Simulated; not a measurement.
**AlCl3 (C2/m), an elastic constant from a strain scan**

Method: DFT PBE+D3(BJ), scalar-relativistic, plane waves, PAW. The runs took a 420 eV cutoff, a Γ-centred 6×6×4 mesh and Gaussian smearing (0.05 eV). No spin polarisation. Energies are free energies at this smearing, counted from the undisturbed cell; pressure is positive in compression.

Zero of the scan (relaxed at this level; it needn't be the usual structure):

```
Al Cl
1.0
     2.97067   -5.14243    0.00049
     2.97067    5.14243    0.00049
    -1.93327    0.00000    5.88348
Al Cl
2 6
Direct
  0.83343 0.16657 0.00000
  0.16657 0.83343 0.00000
  0.06991 0.42661 0.77422
  0.57339 0.93009 0.22578
  0.93009 0.57339 0.22578
  0.42661 0.06991 0.77422
  0.21588 0.21588 0.22760
  0.78412 0.78412 0.77240
```

The cell is strained by ε times the Voigt pattern (0, 1, 0, 0, 0, 0) (xx, yy, zz, yz, xz, xy; engineering shear) with fractional coordinates fixed. The cell holds 8 atoms in V0 = 179.77 Å³. The stress column is τ = (1/V0) dE/dε, got from the stress tensor σ (compression positive) at each point as −det(1 + εP) σ : P(1 + εP)⁻¹, with P the pattern as a tensor.

| ε | ΔE (meV/atom) | τ (GPa) |
| --- | --- | --- |
| -0.0200 | 3.298 | -2.409 |
| -0.0150 | 1.833 | -1.774 |
| -0.0100 | 0.804 | -1.162 |
| -0.0050 | 0.198 | -0.570 |
| 0.0000 | 0.000 | 0.000 |
| 0.0050 | 0.194 | 0.551 |
| 0.0100 | 0.768 | 1.082 |
| 0.0150 | 1.707 | 1.595 |
| 0.0175 | 2.310 | 1.844 |
| 0.0200 | ? | ? |

Task: Which combination of elastic constants does this scan measure, and how large is it?

Result: For small ε, τ = τ0 + Kε with K = pᵀCp, which for this pattern is C22 in the Cartesian frame shown. The parabola through τ at ε = -0.0050, 0 and 0.0050 has slope K = 112 GPa at zero. The energies per cell, E = NΔE, of the same two points give K = 2[E(ε₊)/ε₊ − E(ε₋)/ε₋]/[(ε₊ − ε₋)V0] = 112 GPa, in agreement. These are clamped-ion values.

Task: Predict the withheld row at ε = 0.0200 from the harmonic law, and compare.

Result: ΔE = V0(τ0 ε + Kε²/2)/N = 3.145 meV/atom and τ = 2.24 GPa. The calculation gives 3.000 meV/atom and 2.09 GPa, a miss of 4.6 % of the harmonic energy, so the harmonic law still holds here.

Forces appear on the atoms along this scan, and letting them relax would lower the energy and soften the response.

Cost: 10 runs of about 2.2 core-minutes in all, on Arm Neoverse V2 (shared hosts).